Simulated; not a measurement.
## Sensitivity of the gradients in LuAsO4 to the input

Cell: a COD entry, atoms as given.

Space group I4_1/amd:1 (No. 141); a = 6.9490, c = 6.2270 Å.

```
site  Wyckoff  site symmetry       x       y       z
  Lu       4a           -4m2  0.0000  0.5000  0.2500
  As       4b           -4m2  0.0000  0.0000  0.5000
   O      16h            .m.  0.0000  0.1833  0.3239
```

One atom of each set is listed; the run and its k-mesh use a cell of 12 atoms with edges of 5.82, 5.82, 5.82 Å.

Reference run. Level of theory: DFT, PBE, plane waves and PAW, scalar-relativistic, 420 eV cutoff, Γ-centred 5×5×5 k-points, Fermi–Dirac smearing 0.02 eV.

Question: The input is changed as follows: `hamiltonian.pseudopotentials`: {kind: paw} → {kind: paw, source: dft}. What happens to V_zz (10²¹ V/m²) and η?

Answer: 

| site | V_zz reference | η reference | V_zz changed | η changed |
| --- | --- | --- | --- | --- |
| Lu | 2.50 | 0.00 | 2.64 | 0.00 |
| As | -3.08 | 0.00 | -3.30 | 0.00 |
| O | 12.43 | 0.18 | 12.34 | 0.17 |

The largest change of V_zz is on As, from -3.08 to -3.30. In per cent, |V_zz| changes by +6 on Lu, +7 on As, -1 on O (all sites that start above 0.5). The cutoff that the program takes moves with it, from 420 to 930 eV. The changed run reads another set of PAW files. SCF iterations: 8 and 11.

On the reference run: At this cell the PBE pressure is 7 GPa, so with PBE the cell would grow if it were relaxed. The largest force is 0.8 eV/Å, so the atoms aren't at the calculated equilibrium and relaxing them would move these values. Without spin–orbit coupling the gradients at and beside Lu can be off by some per cent, at some sites by more.

Timing: of two timed runs behind this (inputs of 12 atoms), the shorter took 41 s of wall time and the longer 2.2 min, on one thread of Intel Xeon at 2.5 GHz (Skylake/Cascade Lake). Launch command: `dft run input.yaml --threads 1 --pin off --max-ram 3072MiB --backend cpu --events-out ev --progress --plain --runs-dir out`. The hosts were shared, so the times are rough. The program was a development build.
